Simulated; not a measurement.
# MgAlB4 under changes of volume

One of the cells (8.892 Å³/atom); the others are scaled copies at fixed shape and fractional positions:

```
Al Mg B
1.0
     3.02732    0.00000    0.00000
    -1.51366    2.62174    0.00000
     0.00000    0.00000    6.72194
Al Mg B
1 1 4
Direct
  0.00000 0.00000 0.00000
  0.00000 0.00000 0.50000
  0.66667 0.33333 0.76631
  0.33333 0.66667 0.23369
  0.33333 0.66667 0.76631
  0.66667 0.33333 0.23369
```

The cell comes from a database or a generator and needn't be the stable form of this composition.

```yaml
Program: an electronic-structure code
Functional: PBE
Potentials_or_basis: built-in PAW
Cutoff: "420 eV (not typed: the program's choice for these potentials)"
k_mesh: 10 × 10 × 4
Occupations: fermi-dirac, width 0.05 eV
Spin: no spin polarisation
```

```csv
volume (Å³/atom),energy over the lowest point (meV/atom),pressure (GPa),largest force (eV/Å)
8.358,?,?,?
8.536,14.24,10.4,0.063
8.714,5.11,6.1,0.042
8.892,0.50,2.3,0.022
9.070,0.00,-1.3,0.005
9.248,3.24,-4.5,0.012
9.425,9.90,-7.4,0.027
```

Question: What does the run at 8.358 Å³/atom give?

Answer: Energy over the lowest point 28.31 meV/atom; pressure 15.1 GPa; largest force 0.086 eV/Å.

Worked out: A Birch-Murnaghan fit of order 3 (a polynomial in V^(-2/3)) to the other rows has its minimum at 9.00 Å³/atom with B0 = V·E''(V) = 177 GPa and B' = 3.5 at fixed shape and positions, which overstates the stiffness. It gives 28.29 meV/atom at 8.358 Å³/atom, against the run's 28.31, and -dE/dV = 15.0 GPa, against 15.1.

Energies are extrapolated to zero smearing.

Time and hardware: 7 timed runs behind this (PBE single point; inputs of 6 atoms) took 1.4 to 2 s of wall time each (median 1.4 s), on 2 threads of Arm Neoverse V1. Launch command: `dft run input.yaml --threads 2 --pin off --max-ram 5120MiB --backend cpu --events-out ev --progress --plain --runs-dir out`. The hosts were shared with other jobs. The program was a development build.
